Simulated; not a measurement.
**Calculated coordination and Br-81 quadrupole coupling for Cs₃CdBr₅**

Cell: a Materials Project structure (computed, not necessarily an observed phase), taken as it stands.

Space group I4/mcm (No. 140); a = 9.6581, c = 15.9712 Å.

| site | Wyckoff | site symmetry | x | y | z |
| --- | --- | --- | --- | --- | --- |
| Cs1 | 8h | m.2m | 0.6571 | 0.1571 | 0.0000 |
| Cs5 | 4a | 422 | 0.0000 | 0.0000 | 0.7500 |
| Cd | 4b | -42m | 0.5000 | 0.0000 | 0.2500 |
| Br9 | 16l | ..m | 0.1509 | 0.6509 | 0.1505 |
| Br17 | 4c | 4/m.. | 0.0000 | 0.0000 | 0.0000 |

One atom of each set is listed; the run and its k-mesh use a cell of 18 atoms with edges of 10.51, 10.51, 10.51 Å.

Computed with an electronic-structure code: DFT, r2SCAN, plane waves and PAW, scalar-relativistic, 500 eV cutoff, Γ-centred 4×4×4 k-points, Fermi–Dirac smearing 0.02 eV.

Q(Br-81) = 257.9 mb.

(1) Order the Br environments from the weakest to the strongest quadrupole coupling.
A. Br9: 1 Cd at 2.60 Å
B. Br17: 6 Cs at 3.64–3.99 Å

## Answers

(1) B (6.46 MHz, η = 0.00), A (133 MHz, η = 0.02).

An axis of threefold or higher order runs through Br17, so V_zz lies along it and η is zero. At Br9 V_zz points along its bond to Cd (within 1°). Like point charges on the first shell alone (each adding as 1/d³) would give the same order.

Without spin–orbit coupling (the program notes it for Cd and Cs) the gradients can shift by some per cent, and by up to a factor of two, as the program warns.

The run behind this (18 atoms in its input) took 3.2 min of wall time on 2 threads of Arm Neoverse N1, with a peak memory of 3.9 GiB. Launch command: `dft run input.yaml --threads 2 --pin off --max-ram 5120MiB --backend cpu --events-out ev --progress --plain --runs-dir out`. The host was shared, so the time is rough. The program was a development build.
